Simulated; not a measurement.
VSe2:

```
Se V
1.0
     3.35500    0.00000    0.00000
    -1.67750    2.90552    0.00000
     0.00000    0.00000    6.13400
Se V
2 1
Direct
  0.66667 0.33333 0.75000
  0.33333 0.66667 0.25000
  0.00000 0.00000 0.00000
```

Base run:

* Program: an electronic-structure code
* Functional: PBEsol
* Potentials or basis: built-in PAW
* Cutoff: 420 eV (not typed: the program's choice for these potentials)
* k mesh: 8 × 8 × 4
* Occupations: fermi-dirac, width 0.05 eV
* Spin: collinear spin, ferromagnetic start
* Starting moments: [0.0, 0.0, 2.0] μB
* Fixed moment: 2 μB

Its results: pressure 2.0 GPa; site moments Se +0.08; V +1.42 μB; largest force 0.456 eV/Å.

Question: After a change of settings the same cell gave: pressure 0.7 GPa; site moments Se +0.00; V +1.23 μB; largest force 0.265 eV/Å. Which change was it?
A. fixed moment from 2 μB to 4 μB; moments at the start from [0.0, 0.0, 2.0] to [0.0, 0.0, 4.0]
B. fixed moment from 2 μB to 0.5 μB; moments at the start from [0.0, 0.0, 2.0] to [0.0, 0.0, 0.5]
C. fixed moment from 2 μB to 1.5 μB; moments at the start from [0.0, 0.0, 2.0] to [0.0, 0.0, 1.5]
D. fixed moment from 2 μB to 3 μB; moments at the start from [0.0, 0.0, 2.0] to [0.0, 0.0, 3.0]

Answer: C.

Caveats: this functional lacks dispersion, which binds the layers, so the pressure and a relaxed spacing across them are unreliable; the total moment is fixed, so each spin has its own Fermi level; the PAW data sets come from PBE, with cores solved anew for the run's functional, which leaves a small shift of forces and pressure; the thresholds are loose for stress.

Run times: 7 timed runs behind this (PBEsol single point; inputs of 3 atoms) took 4.6 to 5.7 s of wall time each (median 5 s), on 2 threads of Arm Neoverse V1. Launch command: `dft run input.yaml --threads 2 --pin off --max-ram 5632MiB --backend cpu --events-out ev --progress --plain --runs-dir out`. The hosts were shared with other jobs. The program was a development build.
